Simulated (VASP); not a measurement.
The system is HfPbO3.

```
Hf Pb O
1.0
     4.16559    0.00000    0.00000
     0.00000    4.16559    0.00000
     0.00000    0.00000    4.16559
Hf Pb O
1 1 3
Direct
  0.50000 0.50000 0.50000
  0.00000 0.00000 0.00000
  0.00000 0.50000 0.50000
  0.50000 0.00000 0.50000
  0.50000 0.50000 0.00000
```

The cell comes from a database or a generator and needn't be the stable form of this composition.

| Property | Result |
| --- | --- |
| Program | VASP 6.6.1 |
| Task | relaxation of cell and atoms |
| Functional | PBE |
| Dispersion | D3(BJ) |
| Potentials or basis | VASP PAW PBE potentials, release 64 (Hf_pv, Pb_d, O) |
| Cutoff | 600 eV |
| k mesh | 8 × 8 × 8 |
| Occupations | gaussian, width 0.02 eV |
| Spin | no spin polarisation |

At the start: pressure -4.3 GPa; volume 14.46 Å³/atom.

Question: How do energy, volume and symmetry change on relaxing?

Answer: Over 3 steps the energy falls by 5.1 meV/atom and the volume is 14.08 Å³/atom (-2.6 %); space group Pm-3m (No. 221, to 0.05 Å).

Step by step:
```
step  energy change (eV)  largest force (eV/Å)  pressure (GPa)  volume (Å³)
   1              0.0000                0.0000           -4.26        72.28
   2              0.0091                0.0000            5.50        68.34
   3             -0.0255                0.0000           -0.02        70.42
```

Final structure:
```
CELL_PARAMETERS angstrom
4.12951 0.00000 0.00000
0.00000 4.12951 0.00000
0.00000 0.00000 4.12951
ATOMIC_POSITIONS crystal
Hf 0.50000 0.50000 0.50000
Pb 0.00000 0.00000 0.00000
O 0.00000 0.50000 0.50000
O 0.50000 0.00000 0.50000
O 0.50000 0.50000 0.00000
```

The PBE+D3(BJ) cell relaxation behind this (5 atoms in its input) took 2.5 min of wall time on one MPI rank of Intel Xeon Platinum 8488C (Sapphire Rapids). Launch command: `mpirun -np 1 vasp_std > vasp.out`. The host was shared, so the time is rough.
